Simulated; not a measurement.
# GaMo3: rattling a relaxed structure

It was relaxed at this level from a measured cell (COD).

Level of theory: DFT PBE, scalar-relativistic, plane waves, PAW. Settings: cutoff 420 eV, Γ-centred mesh 8×8×8 on the computed 8-atom cell, Gaussian smearing of 0.10 eV; no spin polarisation.

The cell below (8 atoms, space group Pm-3n (No. 223)) is relaxed within its symmetry.

```xyz
8
Lattice="4.9646 0.0000 0.0000 0.0000 4.9646 0.0000 0.0000 0.0000 4.9646" Properties=species:S:1:pos:R:3 pbc="T T T"
Ga    0.0000    0.0000    0.0000
Ga    2.4823    2.4823    2.4823
Mo    1.2411    0.0000    2.4823
Mo    2.4823    3.7234    0.0000
Mo    3.7234    0.0000    2.4823
Mo    2.4823    1.2411    0.0000
Mo    0.0000    2.4823    3.7234
Mo    0.0000    2.4823    1.2411
```

For the test it was strained at random (σ = 1.5 % a component), the atoms were moved at random (σ = 0.15 Å), and all was relaxed again on a coarse 4×4×4 mesh (in the run’s order of axes) with 0.20 eV smearing, with no symmetry imposed.

Q: Is the structure stable against such a distortion?

A: It returns, within 1 meV/atom of the unmoved cell on that mesh and with the same symmetry when read at 0.1 Å. No instability shows in this cell; modes of other wave vectors, which need another repeat, aren't tested.

Wall time of the runs with 8 atoms in the input, where recorded: PBE single point, 5.4 s; PBE cell relaxation (2 runs), 79 s to 3.6 min each. They ran on one thread of Arm Neoverse V2. Launch command: `dft run input.yaml --threads 1 --pin off --max-ram 2560MiB --backend cpu --events-out ev --progress --plain --runs-dir out`. Each time covers all that its run computed. The hosts were shared, and the program was a development build.
